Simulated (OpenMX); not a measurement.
## Sr3SnO in OpenMX: convergence with criterion

Input of the first run (criterion 1.0e-3); the others differ in this setting and in those tied to it:

The input Sr3SnO.dat:

```
System.CurrrentDirectory             ./
System.Name                          Sr3SnO
DATA.PATH                            ./DFT_DATA13
level.of.stdout                      1
level.of.fileout                     0
Species.Number                       3
<Definition.of.Atomic.Species
  Sn  Sn7.0-s3p2d1           Sn_CA13
  Sr  Sr10.0-s2p2d1          Sr_CA13
  O   O6.0-s2p2              O_CA13
Definition.of.Atomic.Species>

Atoms.Number                         5
Atoms.SpeciesAndCoordinates.Unit     FRAC
<Atoms.SpeciesAndCoordinates
    1  Sn    0.0063820000    0.0052550000    0.0030110000   7.000  7.000
    2  Sr    0.4975610000    0.5050680000    0.0005880000   5.000  5.000
    3  Sr    0.4962760000    0.0102510000    0.4956080000   5.000  5.000
    4  Sr    0.0078830000    0.5048250000    0.5095830000   5.000  5.000
    5  O     0.5056880000    0.4938440000    0.4991930000   3.000  3.000
Atoms.SpeciesAndCoordinates>

Atoms.UnitVectors.Unit               Ang
<Atoms.UnitVectors
     5.1200000000    0.0000000000    0.0000000000
     0.0000000000    5.1200000000    0.0000000000
     0.0000000000    0.0000000000    5.1200000000
Atoms.UnitVectors>

scf.XcType                           LDA
scf.SpinPolarization                 off
scf.ElectronicTemperature            580.226
scf.energycutoff                     500.0
scf.maxIter                          100
scf.EigenvalueSolver                 band
scf.Kgrid                            5 5 5
scf.Mixing.Type                      rmm-diisk
scf.Init.Mixing.Weight               0.05
scf.Min.Mixing.Weight                0.001
scf.Max.Mixing.Weight                0.3
scf.Mixing.History                   25
scf.Mixing.StartPulay                8
scf.criterion                        1.0e-3
scf.stress.tensor                    on
MD.Type                              nomd
```

Potentials or basis: OpenMX 2013 LDA set, Sn7.0-s3p2d1, Sr10.0-s2p2d1, O6.0-s2p2, grid cutoff 500 Ry.

Command:

```bash
$ openmx Sr3SnO.dat -nt 1 > Sr3SnO.std
```

The cell isn't the ideal one: atoms moved at random, drawn with an rms of 0.05 Å.

Hardware: 1 thread of Arm Neoverse V1, on a shared host.

```csv
criterion,"energy less the tightest run, at zero smearing (meV/atom)",largest force (eV/Å),SCF cycles,CPU time (s),peak memory (GiB)
1.0e-3,0.20,0.337,11,280,3
1.0e-4,-0.01,0.339,13,300,3
1.0e-5,0.00,0.339,15,330,3
1.0e-6,0.00,0.339,16,340,3
1.0e-7,0.00,0.339,18,370,3
1.0e-8,0.00,0.339,19,380,3
1.0e-9,0.00,0.339,21,410,3
1.0e-10,0.00,0.339,22,420,3
```

Against the tightest run, the energy stays within 1 meV/atom from 1.0e-3 on; the largest force stays within 0.005 eV/Å from 1.0e-3 on. The tightest run that finished is the yardstick and may itself not be fully converged.

Caveat, for the tightest run too: the basis of atomic orbitals isn't converged, which shifts pressures, moduli and gaps.
